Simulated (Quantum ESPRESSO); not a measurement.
Crystal: LiBr.

```
Br Li
1.0
     0.00000    2.75065    2.75065
     2.75065    0.00000    2.75065
     2.75065    2.75065    0.00000
Br Li
1 1
Direct
  0.50000 0.50000 0.50000
  0.00000 0.00000 0.00000
```

Base run:

```yaml
Program: Quantum ESPRESSO 7.5
Functional: AM05
Potentials_or_basis: PseudoDojo 0.4.1 SR PBE standard
Cutoff: 1007 eV
Density_cutoff: 4027 eV
k_mesh: 6 × 6 × 6, shifted
Occupations: fermi-dirac, width 0.05 eV
Spin: no spin polarisation
```

Its results: pressure -0.3 GPa; electronic dielectric tensor (diagonal) 3.44.

Problem. The run is repeated on the same cell with these changes: functional from AM05 to WC. What comes out?

Solution. Pressure -1.1 GPa; electronic dielectric tensor (diagonal) 3.49.

Caveats: the potentials were made for another functional, which shifts forces and pressure.

Of two timed runs behind this (inputs of 2 atoms), the shorter took 2 min of wall time and the longer 2.1 min, on one thread of Arm Neoverse V2. The hosts were shared, so the times are rough.
